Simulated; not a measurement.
# TaRe: how the energy converges with the cutoff

TaRe, P1, a = 2.780 Å, b = 2.762 Å, c = 4.512 Å, α, β, γ = 89.9°, 89.5°, 108.9°. The program: PBE, PAW, cutoff varied, Γ-centred 12×12×6 mesh on 2 atoms, Gaussian smearing 0.10 eV; no spin polarisation. Single points at one geometry with displaced atoms, the cutoff alone changed; ΔE is the energy at zero smearing over the run at 600 eV. The runs up to 350 eV lie under the cutoff recommended for these PAW datasets.

| cutoff (eV) | ΔE (meV/atom) |
| --- | --- |
| 200 | 3822.91 |
| 250 | 587.35 |
| 300 | 69.83 |
| 350 | 9.86 |
| 420 | ? |

**Question.** Assume ΔE falls exponentially with the cutoff, fit y = ln ΔE against x, the cutoff in eV, to the other rows, and predict the missing value.

**Answer.** y = 8.249, 6.376, 4.246, 2.288. Means x = 275.0, y = 5.2898; Σ(Δx)² = 12500, ΣΔxΔy = -500.3; the slope is their ratio. y = 16.30 − 0.04003 x, a factor of ten per 58 eV. At 420 eV this gives ΔE = 0.60 meV/atom. The run gave 2.11, a ratio of 0.28. Between neighbouring rows the decay runs from a factor of ten per 54 eV to one per 105 eV, so one exponential is only a rough guide. The fast fall gives way to a slow tail, so a fit to low cutoffs promises convergence too early.

Run times: 6 of the runs behind this (PBE single point; inputs of 2 atoms) took 2.6 to 8.1 s of wall time each (median 3.7 s), on 2 threads (processor not recorded). The program was a development build.
